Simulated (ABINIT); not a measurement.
A run of ABINIT 10.8.3 (patched build):

Contents of run.abi:

```
# Datasets
ndtset 2

# Pseudopotentials
pp_dirpath "./"
pseudos "Pb.LDA_PW-JTH.xml, Ca.LDA_PW-JTH.xml, O.LDA_PW-JTH.xml"

# Structure
acell 9.1595025261 9.1595025261 9.1595025261
rprim
     1.0000000000     0.0000000000     0.0000000000
     0.0000000000     1.0000000000     0.0000000000
     0.0000000000     0.0000000000     1.0000000000
ntypat 3
znucl 82 20 8
natom 5
typat 1 2 2 2 3
xred
            0.0            0.0            0.0
            1/2            1/2            0.0
            1/2            0.0            1/2
            0.0            1/2            1/2
            1/2            1/2            1/2

# Plane-wave basis
ecut 19.0
pawecutdg 38.0

# Exchange and correlation
ixc 7

# SCF cycle
nstep 80

# Output
iomode 3
prteig 0
prtebands 0
prtwf 0

# Dataset 1: electrons
kptopt1 1
ngkpt1 4 4 4
nshiftk1 1
shiftk1 0.0 0.0 0.0
nband1 30
occopt1 3
tsmear1 0.00183747
tolvrs1 1.0e-10
prtden1 1

# Dataset 2: positron in the electrons' density
positron2 1
ixcpositron2 31
getden2 1
kptopt2 0
nkpt2 1
kpt2 0.0 0.0 0.0
nband2 1
occopt2 2
occ2 1.0
posocc2 1.0
toldfe2 1.0e-7
nline2 10
nnsclo2 2
optforces2 0
optstress2 0
prtden2 0
```

Potentials or basis: JTH PAW LDA v2.0.

Command:

```bash
$ abinit run.abi > log 2>&1
```

Hardware: 1 thread of Arm Neoverse V1 (shared host).

Task: How long does it take, and how much memory?

Result: It took 49 s on 1 thread of Arm Neoverse V1, on a shared host, peak memory 0.12 GiB. Counts: scf iterations 26, mpi ranks 1, k points 10, bands 30, plane waves 3060.
